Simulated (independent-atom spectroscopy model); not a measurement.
Peak areas are calculated for a homogeneous solid (computed cross sections, dipole angular factors, TPP-2M paths, tabulated binding energies of the elements, no chemical shifts). The TPP-2M gap parameter is set to 0, which shortens the paths if the solid is an insulator. Listed are full shells bound by more than 14 eV, with kinetic energy above 150 eV and area above 1 % of the strongest (a doublet is listed only if both partners pass the cuts on binding and kinetic energy, and then whole if its stronger partner passes 1 %); Auger lines and the 2s levels of N, O and F are left out, and shallow levels are bands in real solids. Conditions: photon energy 1486.7 eV, 90° between source and analyser; density 9.93 g/cm³.

Q: Every element of the compound shows at least one peak. Which elements are present, and in what ratio?

```
binding energy (eV)  relative intensity
               29.2                 5.2
               29.8                 3.5
               35.5                17.9
               37.6                 9.2
               63.2                 9.5
              120.8                15.6
              124.9                 8.0
              180.1                 8.3
              227.9                94.8
              231.1                65.5
              394.0               100.0
              411.6                50.2
              506.3                39.2
             1217.0                48.5
             1248.1                23.2
```

In this model the signal per atom, relative to the largest, is 1.00 for the peak at 1217.0, 0.688 for the peak at 394.0.

A: GeMo₃. Assignments: 29.2 Ge 3d5/2, 29.8 Ge 3d3/2, 35.5 Mo 4p3/2, 37.6 Mo 4p1/2, 63.2 Mo 4s, 120.8 Ge 3p3/2, 124.9 Ge 3p1/2, 180.1 Ge 3s, 227.9 Mo 3d5/2, 231.1 Mo 3d3/2, 394.0 Mo 3p3/2, 411.6 Mo 3p1/2, 506.3 Mo 3s, 1217.0 Ge 2p3/2, 1248.1 Ge 2p1/2. Intensity over signal per atom gives Ge 48.5/1.00 ≈ 48, Mo 100.0/0.688 ≈ 150, in the ratio 1 : 3.
